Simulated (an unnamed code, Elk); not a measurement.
**Deep levels in SrO**

```yaml
crystal:
  lattice:
    - [0.00000, 2.56980, 2.56980]
    - [2.56980, 0.00000, 2.56980]
    - [2.56980, 2.56980, 0.00000]
  atoms:
    - { symbol: Sr, position: [0.00000, 0.00000, 0.00000] }
    - { symbol: O, position: [0.50000, 0.50000, 0.50000] }
```

Atom numbers follow the list: Sr1, O2.

The cell is COD entry 1100027, as deposited and not checked against the literature; nothing was relaxed. It is an old determination, and later ones may differ.

These are results of DFT, PBE, all-electron APW+lo, Dirac cores, scalar-relativistic bands (Elk 11.2.3 with local patches), not measurements.

Sampling and basis: a Γ-centred 9×9×9 k mesh, Fermi–Dirac smearing of 0.0136 eV, R·Kmax = 8 on the mean sphere radius, lmax = 10, no spin polarisation; local orbitals for empty d or f shells were added to the species files; the unnamed code's LAPW agrees with Elk's plain run of this crystal within 0.15 eV in the gap (where the two part, Elk's levels and gaps are left out).

Levels are Kohn–Sham eigenvalues in eV below the valence-band top. Cores are solved by the Dirac equation on point nuclei, without Breit or QED terms; the bands are scalar-relativistic. These are initial-state values: measured binding energies are usually larger (except deep s levels of the heaviest atoms), while splittings and shifts carry over better.

Sr1 (sphere radius 2.60 bohr, 36.09 e inside): 1s 15922.1, 2s 2147.8, 2p1/2 1953.79, 2p3/2 1885.38, 3s 324.64, 3p1/2 254.18, 3p3/2 243.70, 3d3/2 120.06, 3d5/2 118.23
O2 (sphere radius 1.80 bohr, 7.66 e inside): 1s 503.07

(1) What are the spin–orbit splittings of the core shells of Sr1?

Shifts from these values (positive: deeper below the valence-band top) under changes of the run:

```csv
change,Sr1 1s (eV),Sr1 3d5/2 (eV),O2 1s (eV)
volume scaled by 0.94,-0.35,-0.33,?
volume scaled by 0.98,-0.11,-0.11,-0.04
volume scaled by 1.01,+0.06,+0.05,+0.02
volume scaled by 1.04,+0.22,+0.21,+0.07
volume scaled by 0.96,-0.23,-0.22,?
volume scaled by 0.99,-0.06,-0.05,-0.02
volume scaled by 1.02,+0.11,+0.10,+0.03
volume scaled by 1.06,+0.32,+0.31,+0.10
```

(2) What belongs in the row "volume scaled by 0.94", column "O2 1s (eV)"?

(3) What belongs in the row "volume scaled by 0.96", column "O2 1s (eV)"?

## Answers

(1) 2p 68.4 eV, 3p 10.5 eV, 3d 1.8 eV.

(2) -0.12.

(3) -0.08.

Wall-clock times with 2 atoms in the input: unnamed code, 9.4 s, on one thread of Arm Neoverse N1 or Arm Neoverse V1 (where recorded). Some hosts were shared, so the times are rough. The unnamed code was a development build.
